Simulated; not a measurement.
Cs:

```xyz
1
Lattice="-3.1285 3.1285 3.1285 3.1285 -3.1285 3.1285 3.1285 3.1285 -3.1285" Properties=species:S:1:pos:R:3 pbc="T T T"
Cs    0.0000    0.0000    0.0000
```

```yaml
Program: an electronic-structure code
Task: relaxation of cell and atoms
Functional: PBEsol
Dispersion: D3(BJ)-ATM
Potentials_or_basis: built-in PAW
Cutoff: "420 eV (not typed: the program's choice for these potentials)"
k_mesh: 6 × 6 × 6
Occupations: fermi-dirac, width 0.05 eV
Spin: no spin polarisation
```

At the start: volume 122.48 Å³/atom.

How do energy, volume and symmetry change on relaxing?

It ends after 6 steps and the volume is 99.85 Å³/atom (-18.5 %); space group Im-3m (No. 229, to 0.05 Å).

The path:
| step | energy change (eV) | largest force (eV/Å) | volume (Å³) |
| --- | --- | --- | --- |
| 1 | 0.0000 | 0.0000 | 122.48 |
| 2 | -0.0028 | 0.0000 | 121.07 |
| 3 | -0.0252 | 0.0000 | 104.15 |
| 4 | -0.0264 | 0.0000 | 98.73 |
| 5 | -0.0264 | 0.0000 | 99.85 |
| 6 | -0.0264 | 0.0000 | 99.85 |

Final structure:
```
Cs
1.0
    -2.92260    2.92260    2.92260
     2.92260   -2.92260    2.92260
     2.92260    2.92260   -2.92260
Cs
1
Cartesian
  0.0000 0.0000 0.0000
```

Caveat: the volume moved by over 15 %; the plane-wave basis is chosen anew once the cell has moved, so the energies of steps on either side of that aren't comparable; pairwise dispersion overbinds metals, which lowers pressure and volume; the PAW data sets come from PBE, with cores solved anew for the run's functional, which leaves a small shift of forces and pressure.

The run behind this took 5.3 s of wall time on 2 threads of Arm Neoverse V1, with a peak memory of 0.35 GiB. The command was `dft run input.yaml --threads 2 --pin off --max-ram 5632MiB --backend cpu --events-out ev --progress --plain --runs-dir out`. The host was shared, so the time is rough. The program was a development build.
